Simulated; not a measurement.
Runs of the program on NbRu. It takes space group Pm-3m (No. 221, cubic). Conventional cell: a = 3.184 Å, b = 3.184 Å, c = 3.184 Å, α = 90.00°, β = 90.00°, γ = 90.00°. Ru (site symmetry m-3m) is surrounded by 8 Nb at 2.76 Å. Nb (site symmetry m-3m) is surrounded by 8 Ru at 2.76 Å.

```tsv
task	level	cell	cutoff (eV)	points for each segment of the path	gap on the mesh (eV)	pressure (GPa)	relaxed volume (Å³/atom)
relaxation of cell and atoms	BLYP	relaxed	420	-	none	0.0	16.66
relaxation of cell and atoms	revPBE	relaxed	420	-	none	0.0	16.17
band structure	BLYP	as given	420	14	none	7.1	-
band structure	r2SCAN	as given	500	14	none	(a)	-
```

Alike in all rows: potentials or basis built-in PAW; no spin polarisation; k mesh 8 × 8 × 8; smearing fermi-dirac 0.05 eV.

Question: Estimate the missing entries.

Answer: (a) -5.2.

Caveats: the PAW data sets come from PBE, with cores solved anew for the run's functional, which leaves a small shift of forces and pressure; the plane-wave basis is chosen anew once the cell has moved, so the energies of steps on either side of that aren't comparable (some runs).

A k mesh can miss the band edges, and the runs leave out spin-orbit coupling on Nb, Ru.

A gap of «none» marks a metal or a gap under the smearing width.

Runs at the PBE level aren't shown here.

Wall-clock times with 2 atoms in the input: BLYP band structure, 1.8 s; r2SCAN band structure, 4 s; revPBE cell relaxation, 4.2 s; BLYP cell relaxation, 4.8 s. They ran on 2 threads of Arm Neoverse V1. Each time covers all that its run computed. The hosts were shared with other jobs. The program was a development build.
